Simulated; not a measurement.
# NbRu: the effect of functional

The system is NbRu.

```
Ru Nb
1.0
     2.93876    0.00000    0.00000
     0.00000    2.93876    0.00000
     0.00000    0.00000    3.31100
Ru Nb
1 1
Direct
  0.50000 0.50000 0.50000
  0.00000 0.00000 0.00000
```

The cell isn't the ideal one: volume scaled by 0.94.

Alike in all runs:

- Program: an electronic-structure code
- Task: single point
- Potentials or basis: all-electron LAPW, scalar-relativistic
- Basis error allowed: 0.001 eV/atom
- k mesh: 9 × 9 × 8
- Occupations: fermi-dirac, width 0.05 eV
- Spin: no spin polarisation

```csv
functional,cutoff,pressure (GPa)
LDA,267 eV (chosen from the basis error),18.3
PBEsol,267 eV (chosen from the basis error),?
r2SCAN,268 eV (chosen from the basis error),29.9
```

Q: What does the run with functional PBEsol give?

A: Pressure 23.8 GPa.

Cost: 3 timed runs behind this (inputs of 2 atoms) needed 28 to 36 s of wall time each, on one thread of Arm Neoverse V1. The hosts were shared with other jobs. The program was a development build.
